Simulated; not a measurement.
**EuFe2As2**

Computed with an electronic-structure code (plane waves, PAW, 500 eV cutoff): r²SCAN, scalar-relativistic, collinear spin, 8×8×8 k-mesh, Gaussian smearing of 0.05 eV; PAW files: the program's generated set soft_2.

```yaml
crystal:
  lattice:
    - [0.00000, 2.72050, 6.23645]
    - [2.72050, 0.00000, 6.23645]
    - [2.72050, 2.72050, 0.00000]
  atoms:
    - { symbol: Eu, position: [0.00000, 0.00000, 0.00000] }
    - { symbol: Fe, position: [0.75000, 0.75000, 0.75000] }
    - { symbol: Fe, position: [0.25000, 0.25000, 0.25000] }
    - { symbol: As, position: [0.37312, 0.37312, 0.62688] }
    - { symbol: As, position: [0.62688, 0.62688, 0.37312] }
```

The chain of runs began from a cell as deposited in COD, expanded in volume.

Magnetic state: ferromagnetic, site spin moments Eu 6.79; Fe 2.91 μB.

Question: Which orbitals carry the states at the Fermi level, and how many states are there?

Answer: Within 0.1 eV of it: Fe 3d 45 %, Eu 4f 27 %, As 4p 17 % (shares among the projected shells). The density of states at the Fermi level is about 3.9 states/eV per cell, averaged over 0.3 eV.

Density of states (tetrahedra, averaged over 0.3 eV; states/eV per cell of 5 atoms; energy in eV from the Fermi level; projections on Löwdin-orthogonalised atomic orbitals, summed over sites):

```
    E  total  As 4p  Fe 3d up  Fe 3d down  Eu 4f up  Eu 4f down
-6.70    0.0    0.0       0.0         0.0       0.0         0.0
-6.40    0.2    0.1       0.0         0.0       0.0         0.0
-6.10    0.6    0.3       0.1         0.0       0.0         0.0
-5.80    2.9    1.4       0.7         0.0       0.0         0.0
-5.50    3.6    1.8       0.7         0.1       0.0         0.0
-5.20    3.0    1.4       0.7         0.2       0.0         0.0
-4.90    4.6    1.9       1.9         0.1       0.0         0.0
-4.60    3.1    1.0       1.6         0.1       0.0         0.0
-4.30    5.6    1.9       3.0         0.2       0.0         0.0
-4.00    4.8    1.5       2.6         0.3       0.0         0.0
-3.70    6.8    1.6       4.5         0.2       0.0         0.0
-3.40    5.6    1.5       3.3         0.2       0.0         0.0
-3.10    8.3    1.8       5.3         0.6       0.0         0.0
-2.80    5.6    1.8       2.3         1.0       0.0         0.0
-2.50    2.7    1.1       0.8         0.4       0.0         0.0
-2.20    2.2    1.0       0.5         0.3       0.0         0.0
-1.90    2.3    0.8       0.5         0.5       0.1         0.0
-1.60    2.4    0.6       0.5         0.7       0.1         0.0
-1.30    3.9    0.7       1.2         1.3       0.2         0.0
-1.00    4.6    1.0       0.8         1.5       0.7         0.0
-0.70   16.4    0.8       0.4         2.3      12.0         0.0
-0.40   11.0    0.6       0.3         1.5       8.0         0.0
-0.10    3.8    0.6       0.2         1.3       1.2         0.0
 0.20    3.0    0.6       0.2         1.4       0.4         0.0
 0.50    2.4    0.5       0.1         1.3       0.1         0.0
 0.80    3.4    0.6       0.1         2.0       0.1         0.0
 1.10    5.1    0.4       0.1         3.9       0.0         0.0
 1.40    4.1    0.4       0.0         2.6       0.0         0.0
 1.70    5.1    0.6       0.0         3.4       0.0         0.0
 2.00    3.1    0.5       0.0         1.5       0.0         0.0
 2.30    2.0    0.4       0.0         0.6       0.0         0.0
 2.60    1.4    0.3       0.0         0.4       0.0         0.0
 2.90    1.4    0.3       0.0         0.3       0.0         0.0
 3.20    2.4    0.2       0.0         0.2       0.0         0.0
 3.50    2.5    0.2       0.0         0.2       0.0         0.0
 3.80    3.1    0.3       0.0         0.2       0.0         0.1
 4.10    2.7    0.2       0.0         0.2       0.0         0.1
 4.40    3.8    0.3       0.0         0.2       0.0         0.2
 4.70    4.0    0.3       0.0         0.2       0.0         0.4
 5.00    4.6    0.4       0.0         0.2       0.0         0.9
 5.30    5.4    0.4       0.0         0.2       0.0         2.0
 5.60    8.4    0.4       0.0         0.1       0.0         5.5
 5.90   12.8    0.3       0.0         0.1       0.0        10.1
```

Without a U the 4f levels of Eu lie too near the Fermi level, so their share of the states there, and what hangs on it, is overstated. These numbers lack spin–orbit coupling. The run wasn't fully tested for a lower electronic state. Site moments are of spin, integrated over atomic spheres.

The run behind this (5 atoms in its input, 2 SCF iterations) needed 99 s on 4 threads of Arm Neoverse V1, with a peak memory of 1.6 GiB. The command was `dft run input.yaml --threads 4 --pin off --max-ram 7168MiB --backend cpu --events-out ev --progress --plain --runs-dir out`. The host was shared with other jobs. The program was a development build.
